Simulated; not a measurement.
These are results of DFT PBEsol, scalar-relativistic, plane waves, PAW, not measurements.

Structure of NbSb₂:

```yaml
crystal:
  lattice:
    - [5.11412, -1.80756, 0.00387]
    - [5.11412, 1.80756, 0.00387]
    - [-4.16547, 0.00000, 7.19120]
  atoms:
    - { symbol: Nb, position: [0.84852, 0.84852, 0.31026] }
    - { symbol: Nb, position: [0.15148, 0.15148, 0.68974] }
    - { symbol: Sb, position: [0.14851, 0.14851, 0.03542] }
    - { symbol: Sb, position: [0.85149, 0.85149, 0.96458] }
    - { symbol: Sb, position: [0.59502, 0.59502, 0.38701] }
    - { symbol: Sb, position: [0.40498, 0.40498, 0.61299] }
```

Plane waves to 420 eV, a k mesh through Γ of 10×10×6 on the computed 6-atom cell and Gaussian smearing (0.10 eV); no spin polarisation.

Levels along Γ–C | C2–Y2–Γ–M2–D | D2–A–Γ | L2–Γ–V2, in eV from the Fermi level, sorted by energy at each point. Points in fractions of the primitive reciprocal vectors: Γ (0.000 0.000 0.000), C (-0.292 0.292 0.000), C2 (-0.708 -0.292 0.000), Y2 (-0.500 -0.500 0.000), M2 (-0.500 -0.500 0.500), D (-0.734 -0.266 0.500), D2 (-0.266 0.266 0.500), A (0.000 0.000 0.500), L2 (-0.500 0.000 0.500), V2 (-0.500 0.000 0.000).
```tsv
point	k (1/Å, with 2π)	band 40	band 41	band 42	band 43	band 44	band 45	band 46
Γ	0.000	-1.51	-0.95	-0.78	-0.36	0.53	1.36	2.23
-	0.145	-1.51	-1.13	-1.00	-0.33	0.65	1.52	2.01
-	0.290	-1.71	-1.42	-1.18	-0.43	0.88	1.45	1.73
-	0.434	-1.99	-1.56	-1.18	-0.66	0.96	1.32	1.62
-	0.579	-2.10	-1.66	-1.26	-0.94	0.97	1.51	1.63
-	0.724	-1.88	-1.68	-1.48	-1.15	1.00	1.39	1.57
-	0.869	-1.78	-1.63	-1.59	-1.19	0.83	1.06	1.48
C	1.014	-2.10	-1.44	-1.27	-1.02	0.62	0.89	1.28
C2	1.014	-2.10	-1.44	-1.27	-1.02	0.62	0.89	1.28
-	1.117	-1.85	-1.27	-0.99	-0.87	0.57	0.86	1.08
-	1.221	-1.51	-1.10	-0.78	-0.73	0.55	0.86	0.90
-	1.324	-1.24	-0.97	-0.65	-0.54	0.41	0.71	1.06
-	1.428	-1.01	-0.91	-0.53	-0.23	0.15	0.63	1.36
-	1.531	-0.85	-0.68	-0.34	-0.14	0.08	0.55	1.67
-	1.635	-0.80	-0.43	-0.38	-0.10	0.30	0.50	1.74
Y2	1.738	-0.78	-0.60	-0.26	0.01	0.38	0.50	1.71
-	1.839	-0.85	-0.72	-0.31	-0.15	0.50	0.56	1.49
-	1.941	-1.05	-0.91	-0.49	-0.47	0.60	0.87	1.27
-	2.042	-1.19	-1.05	-0.72	-0.65	0.64	1.21	1.32
-	2.143	-1.23	-1.14	-0.90	-0.58	0.63	1.33	1.60
-	2.245	-1.28	-1.02	-0.90	-0.47	0.59	1.46	1.65
-	2.346	-1.44	-0.95	-0.82	-0.38	0.55	1.38	2.03
Γ	2.448	-1.51	-0.95	-0.78	-0.36	0.53	1.36	2.23
-	2.536	-1.50	-0.94	-0.77	-0.38	0.53	1.39	2.12
-	2.625	-1.46	-0.91	-0.72	-0.43	0.54	1.46	1.89
-	2.713	-1.39	-0.86	-0.62	-0.50	0.54	1.46	1.72
-	2.802	-1.34	-0.81	-0.55	-0.47	0.54	1.33	1.69
-	2.890	-1.30	-0.76	-0.55	-0.27	0.50	1.20	1.66
-	2.979	-1.04	-0.67	-0.52	-0.06	0.42	1.10	1.60
M2	3.067	-0.97	-0.54	-0.52	0.06	0.34	1.07	1.56
-	3.183	-0.93	-0.62	-0.51	0.00	0.04	1.33	1.57
-	3.300	-0.97	-0.87	-0.49	-0.30	-0.12	1.46	1.60
-	3.416	-1.42	-0.90	-0.89	-0.22	-0.12	1.46	1.64
-	3.532	-1.50	-1.31	-0.99	-0.29	0.18	1.44	1.56
-	3.648	-1.82	-1.66	-1.16	-0.32	0.54	1.26	1.40
-	3.764	-2.00	-1.80	-1.40	-0.35	0.81	1.12	1.36
D	3.881	-2.14	-1.76	-1.61	-0.47	0.85	1.09	1.44
D2	3.881	-2.14	-1.76	-1.61	-0.47	0.85	1.09	1.44
-	4.013	-1.93	-1.85	-1.52	-0.72	0.74	1.02	1.54
-	4.145	-1.92	-1.65	-1.30	-1.04	0.55	1.09	1.58
-	4.277	-1.95	-1.44	-1.34	-1.14	0.39	1.33	1.43
-	4.409	-1.90	-1.38	-1.32	-1.00	0.27	1.31	1.71
-	4.541	-1.79	-1.45	-0.95	-0.66	0.14	1.41	1.83
-	4.673	-1.63	-1.42	-0.84	-0.08	-0.03	1.63	1.84
A	4.805	-1.50	-1.08	-0.81	-0.12	0.16	1.76	1.79
-	4.868	-1.48	-1.03	-0.82	-0.26	0.29	1.72	1.76
-	4.930	-1.43	-0.91	-0.83	-0.46	0.47	1.63	1.77
-	4.992	-1.38	-0.89	-0.72	-0.64	0.59	1.55	1.84
-	5.055	-1.36	-0.92	-0.75	-0.57	0.62	1.47	1.99
-	5.117	-1.39	-0.94	-0.80	-0.45	0.59	1.41	2.17
-	5.180	-1.47	-0.95	-0.79	-0.38	0.55	1.37	2.21
Γ	5.242	-1.51	-0.95	-0.78	-0.36	0.53	1.36	2.23
L2	5.242	-1.99	-1.60	-1.16	-0.56	0.36	1.05	1.57
-	5.379	-2.06	-1.58	-1.22	-0.73	0.42	0.98	1.66
-	5.516	-2.07	-1.62	-1.24	-0.96	0.61	0.91	1.68
-	5.652	-2.10	-1.72	-1.06	-0.99	0.74	0.98	1.65
-	5.789	-1.89	-1.64	-1.00	-0.77	0.79	1.11	1.75
-	5.926	-1.66	-1.35	-1.01	-0.50	0.74	1.43	1.78
-	6.063	-1.52	-1.08	-0.92	-0.35	0.61	1.50	2.05
Γ	6.199	-1.51	-0.95	-0.78	-0.36	0.53	1.36	2.23
-	6.333	-1.51	-1.10	-0.94	-0.34	0.62	1.49	2.11
-	6.468	-1.60	-1.38	-1.08	-0.42	0.81	1.48	1.77
-	6.602	-1.75	-1.45	-1.16	-0.62	0.96	1.05	1.73
-	6.736	-1.89	-1.53	-1.29	-0.88	0.93	1.16	1.67
-	6.870	-1.73	-1.54	-1.42	-1.13	1.03	1.31	1.71
-	7.004	-1.77	-1.58	-1.31	-1.11	1.09	1.62	1.82
V2	7.138	-1.78	-1.61	-1.38	-0.94	1.22	1.68	1.93
```

Spin-orbit coupling is left out, which matters for the bands of heavy elements.

Run time: a run of the PBEsol single point behind this (6 atoms in its input) took 90 s of wall time on 2 threads of Intel Xeon 6975P-C (Granite Rapids), with a peak memory of 2.3 GiB. Command: `dft run input.yaml --threads 2 --pin off --max-ram 5120MiB --backend cpu --events-out ev --progress --plain --runs-dir out`. The host was shared, so the time is rough. The program was a development build.
